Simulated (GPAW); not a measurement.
The system is SrO.

```
Sr O
1.0
     0.00000    2.56630    2.56630
     2.56630    0.00000    2.56630
     2.56630    2.56630    0.00000
Sr O
1 1
Direct
  0.50000 0.50000 0.50000
  0.00000 0.00000 0.00000
```

```yaml
Program: GPAW 26.7.0
Task: relaxation of cell and atoms
Functional: RPBE
Dispersion: D4
Potentials_or_basis: the program's PAW data sets (release 1.2.1) made for this functional
Cutoff: 800 eV
Basis: pw
k_mesh: 9 × 9 × 9
Occupations: fermi-dirac, width 0.05 eV
Spin: no spin polarisation
```

At the start: pressure 3.7 GPa; volume 16.90 Å³/atom.

How do energy, volume and symmetry change on relaxing?

Over 11 steps the energy falls by 8.3 meV/atom and the volume is 17.66 Å³/atom (+4.5 %); space group Fm-3m (No. 225, to 0.05 Å).

Step by step:
| step | energy change (eV) | largest force (eV/Å) | pressure (GPa) | volume (Å³) |
| --- | --- | --- | --- | --- |
| 1 | 0.0000 | 0.0000 | 3.71 | 33.80 |
| 2 | -0.0044 | 0.0000 | 3.14 | 34.00 |
| 3 | -0.0106 | 0.0000 | 2.14 | 34.37 |
| 4 | -0.0156 | 0.0000 | 0.89 | 34.87 |
| 5 | -0.0166 | 0.0000 | -0.40 | 35.42 |
| 6 | -0.0166 | 0.0000 | -0.38 | 35.42 |
| 7 | -0.0166 | 0.0000 | -0.36 | 35.41 |
| 8 | -0.0166 | 0.0000 | -0.32 | 35.39 |
| 9 | -0.0166 | 0.0000 | -0.27 | 35.37 |
| 10 | -0.0167 | 0.0000 | -0.22 | 35.34 |
| 11 | -0.0167 | 0.0000 | -0.15 | 35.31 |

Final structure:
```xyz
2
Lattice="0.0000 2.6040 2.6040 2.6040 0.0000 2.6040 2.6040 2.6040 0.0000" Properties=species:S:1:pos:R:3 pbc="T T T"
Sr    2.6040    2.6040    2.6040
O     0.0000    0.0000    0.0000
```

Caveat: the real-space grid changes only in steps as the cell moves.

The RPBE+D4 cell relaxation behind this (2 atoms in its input) took 6.1 min of wall time on one thread of Arm Neoverse V1. The host was shared, so the time is rough.
